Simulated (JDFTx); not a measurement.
# MoP (P-6m2) in JDFTx: a series of runs, part 2 of 2

JDFTx 1.7.0 (patched build).

## Step 4: Single point, PBE

MoP.in

```
include MoP.lattice
coords-type Lattice
include MoP.ionpos

ion-species pseudo/Mo.upf
ion-species pseudo/P.upf
elec-cutoff 40 320
elec-ex-corr gga-PBE
kpoint-folding 10 10 8
elec-smearing Fermi 0.0018374661
elec-n-bands 15
electronic-SCF nIterations 100 energyDiffThreshold 1e-09
electronic-minimize nIterations 30 energyDiffThreshold 1e-7
converge-empty-states yes
forces-output-coords Cartesian

dump-name run.$VAR
dump End Ecomponents EigStats BandEigs Kpoints Forces Stress ElecDensity Dtot KEdensity
```

MoP.lattice

```
lattice \
    6.0905872997    -3.0452936498     0.0000000000 \
    0.0000000000     5.2746033255     0.0000000000 \
    0.0000000000     0.0000000000     6.0301160637
```

MoP.ionpos

```
ion Mo     0.0000000000     0.0000000000     0.0000000000 1
ion P      0.3333333333     0.6666666667     0.5000000000 1
```

Potentials or basis: PseudoDojo-SR-PBE-0.5-standard with smoothed tails.

Started as:

```console
> jdftx -c 1 -i MoP.in -o MoP.out
```

Output:

```text
*************** JDFTx 1.7.0 (patched build) ***************

Input parsed successfully to the following command list (including defaults):
[... the input with its defaults ...]

---------- Setting up symmetries ----------

Found 24 point-group symmetries of the bravais lattice
Found 12 space-group symmetries with basis
Applied RMS atom displacement 1.7582e-10 bohrs to make symmetries exact.

---------- Initializing the Grid ----------
R =
[      6.09059     -3.04529            0  ]
[            0       5.2746            0  ]
[            0            0      6.03012  ]
unit cell volume = 193.72
G =
[    1.03162   0.595607         -0  ]
[          0    1.19121          0  ]
[          0         -0    1.04197  ]
Minimum fftbox size, Smin = [  52  52  52  ]
Chosen fftbox size, S = [  54  54  54  ]

---------- Initializing tighter grid for wavefunction operations ----------
R =
[      6.09059     -3.04529            0  ]
[            0       5.2746            0  ]
[            0            0      6.03012  ]
unit cell volume = 193.72
G =
[    1.03162   0.595607         -0  ]
[          0    1.19121          0  ]
[          0         -0    1.04197  ]
Minimum fftbox size, Smin = [  36  36  36  ]
Chosen fftbox size, S = [  36  36  36  ]

---------- Exchange Correlation functional ----------
Initalized PBE GGA exchange.
Initalized PBE GGA correlation.

---------- Setting up pseudopotentials ----------
Width of ionic core gaussian charges (only for fluid interactions / plotting) set to 0

Reading pseudopotential file 'pseudo/Mo.upf':
  'Mo' pseudopotential, 'PBE' functional
  Generated using ONCVPSP code by D. R. Hamann
  14 valence electrons, 4 orbitals, 6 projectors, 1001 radial grid points, with lMax = 2
    4S    l: 0   occupation:  2.0   eigenvalue: -2.364714
    4P    l: 1   occupation:  6.0   eigenvalue: -1.414320
    4D    l: 2   occupation:  5.0   eigenvalue: -0.137921
    5S    l: 0   occupation:  1.0   eigenvalue: -0.150182
  Core radius for overlap checks: 1.35 bohrs.

Reading pseudopotential file 'pseudo/P.upf':
  'P' pseudopotential, 'PBE' functional
  Generated using ONCVPSP code by D. R. Hamann
  5 valence electrons, 2 orbitals, 6 projectors, 1001 radial grid points, with lMax = 2
    3S    l: 0   occupation:  2.0   eigenvalue: -0.513364
    3P    l: 1   occupation:  3.0   eigenvalue: -0.202372
  Core radius for overlap checks: 1.66 bohrs.

Initialized 2 species with 2 total atoms.

Folded 1 k-points by 10x10x8 to 800 k-points.

---------- Setting up k-points, bands, fillings ----------
Adding inversion symmetry to k-mesh for non-inversion-symmetric unit cell.
Reduced to 70 k-points under symmetry.
Computing the number of bands and number of electrons
Calculating initial fillings.
nElectrons:  19.000000   nBands: 15   nStates: 70

----- Setting up reduced wavefunction bases (one per k-point) -----
average nbasis = 2341.041 , ideal nbasis = 2340.769

---------- Setting up ewald sum ----------
Optimum gaussian width for ewald sums = 2.056506 bohr.
Real space sum over 1331 unit cells with max indices [  5  5  5  ]
Reciprocal space sum over 2197 terms with max indices [  6  6  6  ]

---------- Allocating electronic variables ----------
Initializing wave functions:  linear combination of atomic orbitals
Note: number of bands (15) exceeds available atomic orbitals (14)
Mo pseudo-atom occupations:   s ( 2 2 )  p ( 6 )  d ( 4 )
P pseudo-atom occupations:   s ( 2 )  p ( 3 )
	FillingsUpdate:  mu: +0.766973459  nElectrons: 19.000000
LCAOMinimize: Iter:   0  F: -74.9458682048034746  |grad|_K:  6.064e-03  alpha:  1.000e+00
	FillingsUpdate:  mu: +0.651159503  nElectrons: 19.000000
LCAOMinimize: Iter:   1  F: -75.0208770828905926  |grad|_K:  1.576e-03  alpha:  4.001e-01  linmin:  4.002e-01  cgtest: -1.104e+00
LCAOMinimize: 	Bad step direction: g.d > 0.
[... 12 lines of inner loops ...]
LCAOMinimize: Iter:   6  F: -75.0276319499469651  |grad|_K:  2.250e-07  alpha:  6.719e-01  linmin: -2.510e-03  cgtest:  1.871e-02
	FillingsUpdate:  mu: +0.674445105  nElectrons: 19.000000
LCAOMinimize: Iter:   7  F: -75.0276319503191189  |grad|_K:  3.793e-08  alpha:  9.249e-01  linmin: -2.061e-02  cgtest:  6.845e-02
LCAOMinimize: Converged (|Delta F|<1.000000e-06 for 2 iters).

-------- Electronic minimization -----------
Will mix electronic density at each iteration.
	FillingsUpdate:  mu: +0.674445105  nElectrons: 19.000000
	FillingsUpdate:  mu: +0.656104860  nElectrons: 19.000000
SCF: Cycle:  0   F: -75.119071409502681   dF: -9.144e-02   |Residual|: 8.536e-02   |deigs|: 1.325e-01
	FillingsUpdate:  mu: +0.640079493  nElectrons: 19.000000
SCF: Cycle:  1   F: -75.127629649978758   dF: -8.558e-03   |Residual|: 3.543e-02   |deigs|: 1.811e-02
	FillingsUpdate:  mu: +0.640016029  nElectrons: 19.000000
SCF: Cycle:  2   F: -75.128036708312422   dF: -4.071e-04   |Residual|: 1.616e-02   |deigs|: 1.448e-03
	FillingsUpdate:  mu: +0.638625051  nElectrons: 19.000000
SCF: Cycle:  3   F: -75.128081580114497   dF: -4.487e-05   |Residual|: 2.763e-03   |deigs|: 1.700e-03
	FillingsUpdate:  mu: +0.638936320  nElectrons: 19.000000
SCF: Cycle:  4   F: -75.128083495612003   dF: -1.915e-06   |Residual|: 5.308e-04   |deigs|: 3.821e-04
	FillingsUpdate:  mu: +0.638866419  nElectrons: 19.000000
SCF: Cycle:  5   F: -75.128084131686080   dF: -6.361e-07   |Residual|: 1.734e-04   |deigs|: 1.060e-04
	FillingsUpdate:  mu: +0.638855365  nElectrons: 19.000000
SCF: Cycle:  6   F: -75.128084205833360   dF: -7.415e-08   |Residual|: 3.420e-05   |deigs|: 3.351e-05
	FillingsUpdate:  mu: +0.638859434  nElectrons: 19.000000
SCF: Cycle:  7   F: -75.128084238208245   dF: -3.237e-08   |Residual|: 1.608e-05   |deigs|: 4.779e-05
	FillingsUpdate:  mu: +0.638860376  nElectrons: 19.000000
SCF: Cycle:  8   F: -75.128084245514103   dF: -7.306e-09   |Residual|: 8.601e-06   |deigs|: 2.596e-05
	FillingsUpdate:  mu: +0.638859605  nElectrons: 19.000000
SCF: Cycle:  9   F: -75.128084248648719   dF: -3.135e-09   |Residual|: 3.742e-06   |deigs|: 1.675e-05
	FillingsUpdate:  mu: +0.638859926  nElectrons: 19.000000
SCF: Cycle: 10   F: -75.128084249434792   dF: -7.861e-10   |Residual|: 3.035e-06   |deigs|: 1.980e-05
	FillingsUpdate:  mu: +0.638859823  nElectrons: 19.000000
SCF: Cycle: 11   F: -75.128084249790831   dF: -3.560e-10   |Residual|: 2.255e-06   |deigs|: 1.474e-05
SCF: Converged (|Delta E|<1.000000e-09 for 2 iters).

Setting wave functions to eigenvectors of Hamiltonian
Converging empty states (this may take a while):
EmptyStates: None of the convergence criteria satisfied.
|deigs|: 5.751e-05

# Stress tensor in Cartesian coordinates [Eh/a0^3]:
[ -0.000100158            0            0  ]
[            0 -0.000100158            0  ]
[            0            0 -7.97844e-05  ]

# Ionic positions in lattice coordinates:
ion Mo  -0.000000000016667   0.000000000016667   0.000000000000000 1
ion P   0.333333333316667   0.666666666683333   0.500000000000000 1

# Forces in Cartesian coordinates:
force Mo   0.000000000000000   0.000000000000000   0.000000000000000 1
force P   0.000000000000000  -0.000000000000000   0.000000000000000 1

# Energy components:
   Eewald =      -63.2088257882661111
       EH =       12.4367304141432022
     Eloc =      -48.6105016048797722
      Enl =        9.5586372057892977
      Exc =      -12.4743099628634475
 Exc_core =        2.1256783408290141
       KE =       25.0446626924208502
-------------------------------------
     Etot =      -75.1279287028269778
       TS =        0.0001555469638492
-------------------------------------
        F =      -75.1280842497908310

IonicMinimize: Iter:   0  F: -75.128084249790831  |grad|_K:  0.000e+00
IonicMinimize: Converged (|grad|_K<1.000000e-04).

#--- Lowdin population analysis ---
# oxidation-state Mo -0.011
# oxidation-state P +0.159

Dumping 'run.eigStats' ...
	eMin: -1.610250 at state 0 ( [ +0.000000 +0.000000 +0.000000 ] spin 0 )
	HOMO: +0.636867 at state 18 ( [ +0.000000 +0.300000 +0.375000 ] spin 0 )
	mu  : +0.638859
	LUMO: +0.639816 at state 10 ( [ +0.000000 +0.200000 +0.000000 ] spin 0 )
	eMax: +1.039158 at state 65 ( [ +0.300000 +0.300000 +0.000000 ] spin 0 )
	HOMO-LUMO gap: +0.002949
	Optical gap  : +0.031283 at state 65 ( [ +0.300000 +0.300000 +0.000000 ] spin 0 )
WARNING: the last solve of the electrons (or of bands or displaced states from it) ended unconverged.
Done!
```

Hardware: 1 thread of Arm Neoverse V2, shared host.

Results:

* Free energy: -2044.3393 eV
* Pressure: 2.7 GPa
* Band gap on the k mesh: none (metal or under the smearing width)

Stress tensor (GPa, compression positive):
```
2.95 0.00 0.00
0.00 2.95 0.00
0.00 0.00 2.35
```

Caveat: the empty levels aren't tightly converged.

## Step 5: Summary

| level | smearing | gap on the mesh (eV) | pressure (GPa) |
| --- | --- | --- | --- |
| PBE | gaussian 0.011 eV | none | 2.7 |
| RPBE | gaussian 0.1 eV | none | 4.9 |
| PBE | fermi-dirac 0.05 eV | none | 2.7 |

Alike in all rows: task single point; potentials or basis PseudoDojo-SR-PBE-0.5-standard with smoothed tails; no spin polarisation; cell as given; k mesh 10 × 10 × 8; cutoff (eV) 1088.

Every run on the cell as given and a fine mesh finds a metal. The pressure there spans 2.7 GPa (PBE) to 4.9 GPa (RPBE); a positive pressure means that this level wants a larger cell, a negative one a smaller.

Caveats: the potentials were made for another functional, which shifts forces and pressure (some runs); the empty levels aren't tightly converged (some runs).

Total energies depend on the potentials used, so only differences within one code and one set of settings carry meaning.
